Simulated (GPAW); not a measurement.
Runs of GPAW 26.7.0 on ZnO (zincite). It takes space group P6_3mc (No. 186, hexagonal). Conventional cell: a = 3.249 Å, b = 3.249 Å, c = 5.206 Å, α = 90.00°, β = 90.00°, γ = 120.00°. Zn (site symmetry 3m) is surrounded by 4 O at 1.97 to 1.98 Å. O (site symmetry 3m) is surrounded by 4 Zn at 1.97 to 1.98 Å. 

```tsv
task	level	potentials or basis	cell	cutoff (eV)	smearing	eigensolver	optimizer	fmax	max steps	band path	gap on the mesh (eV)	pressure (GPa)	relaxed volume (Å³/atom)	largest force (eV/Å)
relaxation of cell and atoms	BLYP+D3	PAW data sets generated in the run's folder for this functional, pw	relaxed	800	fermi-dirac 0.05 eV	davidson	BFGS	0.02 eV/Å	40	-	(c)	0.1	12.27	0.01
relaxation of cell and atoms	mBEEF	GPAW PAW data sets (gpaw-data 1.2.1), pw	relaxed	800	fermi-dirac 0.05 eV	-	BFGS	0.01 eV/Å	40	-	1.42	0.0	(b)	-
band structure	SOGGA	PAW data sets generated in the run's folder for this functional, pw	as given	800	fermi-dirac 0.05 eV	-	-	-	-	GMKGALHA,LM,KH	0.69	-1.9	-	(a)
Born charges	PBE	GPAW PAW data sets (gpaw-data 1.2.1), pw	atoms relaxed	680	fermi-dirac 0.01 eV	-	-	-	-	-	0.79	4.0	-	-
electron localisation function	PBE	GPAW PAW data sets (gpaw-data 1.2.1), pw	as given	680	fermi-dirac 0.01 eV	-	-	-	-	-	0.79	4.0	-	0.07
relaxation of cell and atoms	AM05	PAW data sets generated in the run's folder for this functional, pw	relaxed to 2 GPa	800	fermi-dirac 0.05 eV	-	LBFGS	0.01 eV/Å	100	-	0.83	2.0	-	-
```

Alike in all rows: no spin polarisation; k mesh 6 × 6 × 3.

Estimate the missing entries.

(a) 0.06; (b) 12.08; (c) 0.87.

Caveats: the real-space grid changes only in steps as the cell moves (some runs); the cutoff is short for stress and forces, so pressures can be off by a GPa or more (some runs); the PAW data sets were made with another functional, which shifts forces and pressure a little (some runs); the cell is more than 3 GPa from zero pressure, which shifts response properties (some runs); the LO-TO splitting is left out (some runs).

Cost: 6 timed runs behind this (inputs of 4 atoms) took 16 s to 14 min of wall time each (median 2.9 min), on one thread of Arm Neoverse V1 or Arm Neoverse V2. Of these: SOGGA band structure, 2.8 min; AM05 cell relaxation, 2.8 min; BLYP+D3 cell relaxation, 3 min; mBEEF cell relaxation, 14 min. The times give a sense of scale, and aren't a controlled comparison. The hosts were shared, so the times are rough.
